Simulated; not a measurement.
# GeSe (Fm-3m): a series of runs, part 2 of 2

The steps go on from the part before.

## Step 3: Relaxation of cell and atoms, revPBE+D3(BJ)

input.yaml reads:

```yaml
crystal:
  lattice:
    - [0.0, 2.8084536552, 2.8084536552]
    - [2.8084536552, 0.0, 2.8084536552]
    - [2.8084536552, 2.8084536552, 0.0]
  atoms:
    - { symbol: Se, position: [0.5, 0.5, 0.5] }
    - { symbol: Ge, position: [0.0, 0.0, 0.0] }
hamiltonian:
  xc: revpbe
  pseudopotentials: { kind: paw }
  dispersion: d3bj
kpoints:
  mp_grid: { grid: [8, 8, 8] }
scf:
  occupations: { method: fermi_dirac, width: 0.05 }
output:
  forces: true
  stress: true
  eigenvalues: true
  write_density: true
  write_potential: true
  elf: true
  volumetric_format: npy
relax:
  f_tol: 0.01
  max_steps: 40
  cell: { stress_tol: 0.05 }
```

Potentials or basis: built-in PAW.

The run is started by

```sh
$ dft run input.yaml --threads 2 --pin off --max-ram 5632MiB --backend cpu --events-out ev --progress --plain --runs-dir out
```

The log of the run:

```text
Warning: RAYON_NUM_THREADS=2 ignored (pool sized by the plan → 2); use --threads N
Engine: dft, x86_64-unknown-linux-gnu
Pseudopotentials: kind: paw
Pseudopotential: Se, paw, valence charge 16, recommended cutoff 420 eV (normal), Se.paw
Pseudopotential: Ge, paw, valence charge 14, recommended cutoff 420 eV (normal), Ge.paw
Functional definition: revPBE
  parameter kappa = 1.245
  parameter beta = 0.06672455060314922
  exchange = pbe_x(kappa = kappa, mu = beta*pi^2/3)
  correlation = pbe_c(beta = beta)
Crystal: 2 atoms, lattice volume = 44.303 Å³
Basis set: ecut = 420 eV, 893 PW (Γ), exchange–correlation on 54×54×54 points (8 copies of the dense FFT grid, shifted against one another)
Bands: 19, of which v1, the nominal top of the filled ones, is band 15 counted from 1 (14 counted from 0)
[... 107 lines left out ...]
       -0.000000      -0.000000      -0.001958
  P = ⅓ Tr σ = -0.0020 GPa (-0.020 kbar)
--- Band table (eV; the first three rows and the last of 29) ---
  k-point 0: bands = ["-37.8205", "-37.8205", "-37.8188", "-37.8188", "-37.8188", "-14.8197", "-14.8197", "-14.8175", "-14.8175", "-14.8175", "-4.8720", "5.0857", "7.9103", "7.9103", "7.9103", "14.5772", "14.5772", "14.5772", "16.2669"]
  k-point 1: bands = ["-37.8205", "-37.8205", "-37.8188", "-37.8187", "-37.8187", "-14.8202", "-14.8202", "-14.8173", "-14.8168", "-14.8168", "-4.7091", "4.2154", "7.9180", "7.9180", "8.4993", "13.7089", "13.7089", "13.7927", "16.3163"]
  k-point 2: bands = ["-37.8205", "-37.8205", "-37.8187", "-37.8186", "-37.8186", "-14.8215", "-14.8215", "-14.8169", "-14.8148", "-14.8148", "-4.2504", "2.6567", "7.9674", "7.9674", "9.3017", "12.3566", "12.3566", "12.5000", "16.8995"]
  k-point 28: bands = ["-37.8206", "-37.8204", "-37.8186", "-37.8186", "-37.8183", "-14.8285", "-14.8195", "-14.8150", "-14.8150", "-14.8093", "-2.8190", "1.8842", "4.5831", "4.5831", "9.4142", "11.4987", "15.9870", "15.9870", "17.7518"]
--- Relaxed structure (4 steps of the walk, 4 accepted, 1 SCFs on fresh bases) ---
  F+E_penalty+E_count = -9774.17232387 eV   max|allowed force component| = 5.136e-31 eV/Å   (the final SCF, on the basis selected at the relaxed cell)
  cell:  # Å, volume = 42.6803 Å³
    - [2.821562263215933e-33, 2.7737406162891634, 2.773740616289163]
    - [2.7737406162891634, 3.5221759177390765e-33, 2.773740616289163]
    - [2.7737406162891634, 2.7737406162891634, 2.471255435954361e-33]
  atoms:
    - { symbol: Se, position: [0.5, 0.5, 0.5] }
    - { symbol: Ge, position: [-5.7146808078950305e-36, -1.4286702019709519e-36, 2.1430053029599228e-35] }
```

rho_z.tsv:

```text
# z_ang	rho[e/angstrom^3]
# format = dft-planar-average/11
# lattice	0.000000000	2.773740616	2.773740616
# lattice	2.773740616	0.000000000	2.773740616
# lattice	2.773740616	2.773740616	0.000000000
# sites	2
# site	34	2.773740616	2.773740616	2.773740616
# site	32	0.000000000	0.000000000	-0.000000000
0.000000	1.431208e0
0.145284	1.261032e0
0.290568	8.926811e-1
0.435851	5.661010e-1
0.581135	3.782458e-1
0.726419	2.977839e-1
[... 19 lines left out ...]
3.632094	8.926811e-1
3.777378	1.261032e0
```

v_z.tsv:

```text
# z_ang	v_es[eV]	v_tot[eV]
# format = dft-planar-average/11
# xc	revpbe
# density_cutoff_ev	1680
# datasets	Se=:simpson_from_first_knot:soft:shift=399694	Ge=:simpson_from_first_knot:soft:shift=525499
# lattice	0.000000000	2.773740616	2.773740616
# lattice	2.773740616	0.000000000	2.773740616
# lattice	2.773740616	2.773740616	0.000000000
# sites	2
# site	34	2.773740616	2.773740616	2.773740616
# site	32	0.000000000	0.000000000	-0.000000000
0.000000	4.066583e0	-5.854511e0
0.145284	4.215649e0	-5.698242e0
0.290568	4.633272e0	-5.250793e0
0.435851	5.235351e0	-4.593705e0
0.581135	5.911923e0	-3.845746e0
0.726419	6.519724e0	-3.187283e0
[... 19 lines left out ...]
3.632094	4.633272e0	-5.250793e0
3.777378	4.215649e0	-5.698242e0
```

Run time: 3.8 s. Hardware: 2 threads of Intel Xeon Platinum 8488C (Sapphire Rapids), shared host; peak memory 0.41 GiB.

What came out:

| Quantity | Value |
| --- | --- |
| Free energy | -9774.1723 eV |
| Relaxed volume | 21.34 Å³/atom |
| Relaxed cell | a = 3.923 Å, b = 3.923 Å, c = 3.923 Å, α = 60.00°, β = 60.00°, γ = 60.00° |
| Space group after relaxing (to 0.05 Å) | Fm-3m (No. 225) |
| Energy gained by relaxing | 5.7 meV/atom |
| Ionic steps | 5 |
| Pressure after relaxing | 0.0 GPa |
| Band gap on the k mesh | 0.26 eV, direct |

The path:
| step | energy change (eV) | largest force (eV/Å) | volume (Å³) |
| --- | --- | --- | --- |
| 1 | 0.0000 | 0.0000 | 44.30 |
| 2 | -0.0086 | 0.0000 | 41.89 |
| 3 | -0.0116 | 0.0000 | 42.76 |
| 4 | -0.0116 | 0.0000 | 42.68 |
| 5 | -0.0115 | 0.0000 | 42.68 |

Final structure:
```cif
data_structure
_symmetry_space_group_name_H-M 'P 1'
_symmetry_Int_Tables_number 1
_cell_length_a 3.9227
_cell_length_b 3.9227
_cell_length_c 3.9227
_cell_angle_alpha 60.000
_cell_angle_beta 60.000
_cell_angle_gamma 60.000
_cell_volume 42.68
loop_
_atom_site_label
_atom_site_type_symbol
_atom_site_fract_x
_atom_site_fract_y
_atom_site_fract_z
_atom_site_occupancy
Se1 Se 0.50000 0.50000 0.50000 1
Ge1 Ge 0.00000 0.00000 0.00000 1
```

Caveat: the plane-wave basis is chosen anew once the cell has moved, so the energies of steps on either side of that aren't comparable; the PAW data sets come from PBE, with cores solved anew for the run's functional, which leaves a small shift of forces and pressure. A k mesh can miss the band edges.

## Step 4: Relaxation of cell and atoms, revPBE+D4

Changes to input.yaml since step 3:

```diff
@@ -11,3 +11,3 @@
   pseudopotentials: { kind: paw }
-  dispersion: d3bj
+  dispersion: d4
 kpoints:
```

Potentials or basis: built-in PAW.

The run is started by

```sh
$ dft run input.yaml --threads 2 --pin off --max-ram 5632MiB --backend cpu --events-out ev --progress --plain --runs-dir out
```

The log of the run:

```text
Warning: RAYON_NUM_THREADS=2 ignored (pool sized by the plan → 2); use --threads N
[... 9 set-up lines as earlier in the session ...]
Crystal: 2 atoms, lattice volume = 44.303 Å³
Basis set: ecut = 420 eV, 893 PW (Γ), exchange–correlation on 54×54×54 points (8 copies of the dense FFT grid, shifted against one another)
Bands: 19, of which v1, the nominal top of the filled ones, is band 15 counted from 1 (14 counted from 0)
[... 109 lines left out ...]
       -0.000000      -0.000000      -0.015719
  P = ⅓ Tr σ = -0.0157 GPa (-0.157 kbar)
--- Band table (eV; the first three rows and the last of 29) ---
  k-point 0: bands = ["-37.8938", "-37.8938", "-37.8921", "-37.8921", "-37.8921", "-14.9098", "-14.9098", "-14.9077", "-14.9077", "-14.9077", "-4.9140", "4.9681", "7.8362", "7.8362", "7.8362", "14.4677", "14.4677", "14.4677", "16.1886"]
  k-point 1: bands = ["-37.8938", "-37.8938", "-37.8921", "-37.8920", "-37.8920", "-14.9102", "-14.9102", "-14.9076", "-14.9070", "-14.9070", "-4.7524", "4.1159", "7.8441", "7.8441", "8.4106", "13.6090", "13.6090", "13.6882", "16.2351"]
  k-point 2: bands = ["-37.8937", "-37.8937", "-37.8920", "-37.8919", "-37.8919", "-14.9115", "-14.9115", "-14.9072", "-14.9051", "-14.9051", "-4.2979", "2.5778", "7.8940", "7.8940", "9.2038", "12.2665", "12.2665", "12.3987", "16.8121"]
  k-point 28: bands = ["-37.8938", "-37.8936", "-37.8919", "-37.8919", "-37.8916", "-14.9183", "-14.9096", "-14.9053", "-14.9053", "-14.8997", "-2.8853", "1.8145", "4.5335", "4.5335", "9.3229", "11.4065", "15.8851", "15.8851", "17.6388"]
--- Relaxed structure (4 steps of the walk, 3 accepted, 1 SCFs on fresh bases) ---
  F+E_penalty+E_count = -9774.14614651 eV   max|allowed force component| = 6.245e-31 eV/Å   (the final SCF, on the basis selected at the relaxed cell)
  cell:  # Å, volume = 42.9231 Å³
    - [-1.764272566390098e-33, 2.778991148748298, 2.778991148748298]
    - [2.778991148748298, -9.681206862501621e-34, 2.778991148748298]
    - [2.778991148748298, 2.778991148748298, 1.2419969330183002e-33]
  atoms:
    - { symbol: Se, position: [0.5, 0.5, 0.5] }
    - { symbol: Ge, position: [-1.4286702019715954e-36, 5.000345706904577e-36, 7.857686110849963e-36] }
```

Wall time 3.7 s (2 threads of Intel Xeon Platinum 8488C (Sapphire Rapids), shared host); peak memory 0.42 GiB.

What came out:

* Free energy: -9774.1461 eV
* Relaxed volume: 21.46 Å³/atom
* Relaxed cell: a = 3.930 Å, b = 3.930 Å, c = 3.930 Å, α = 60.00°, β = 60.00°, γ = 60.00°
* Space group after relaxing (to 0.05 Å): Fm-3m (No. 225)
* Energy gained by relaxing: 3.0 meV/atom
* Ionic steps: 4
* Pressure after relaxing: 0.0 GPa
* Band gap on the k mesh: 0.24 eV, direct

Step by step:
```tsv
step	energy change (eV)	largest force (eV/Å)	volume (Å³)
1	0.0000	0.0000	44.30
2	-0.0058	0.0000	43.18
3	-0.0061	0.0000	42.92
4	-0.0060	0.0000	42.92
```

Final structure:
```yaml
crystal:
  lattice:
    - [0.00000, 2.77899, 2.77899]
    - [2.77899, 0.00000, 2.77899]
    - [2.77899, 2.77899, 0.00000]
  atoms:
    - { symbol: Se, position: [0.50000, 0.50000, 0.50000] }
    - { symbol: Ge, position: [0.00000, 0.00000, 0.00000] }
```

Caveat: the plane-wave basis is chosen anew once the cell has moved, so the energies of steps on either side of that aren't comparable; the PAW data sets come from PBE, with cores solved anew for the run's functional, which leaves a small shift of forces and pressure. A k mesh can miss the band edges.

## Step 5: Overview

```tsv
level	gap on the mesh (eV)	pressure (GPa)	relaxed volume (Å³/atom)
RPBE+D4	0.25	0.0	21.33
revPBE+D3(BJ)	0.26	0.0	21.34
revPBE+D4	0.24	0.0	21.46
```

Alike in all rows: task relaxation of cell and atoms; potentials or basis built-in PAW; no spin polarisation; cell relaxed; k mesh 8 × 8 × 8; cutoff (eV) 420; smearing fermi-dirac 0.05 eV.

Caveats: the plane-wave basis is chosen anew once the cell has moved, so the energies of steps on either side of that aren't comparable; the PAW data sets come from PBE, with cores solved anew for the run's functional, which leaves a small shift of forces and pressure.

Total energies depend on the potentials used, so only differences within one code and one set of settings carry meaning.
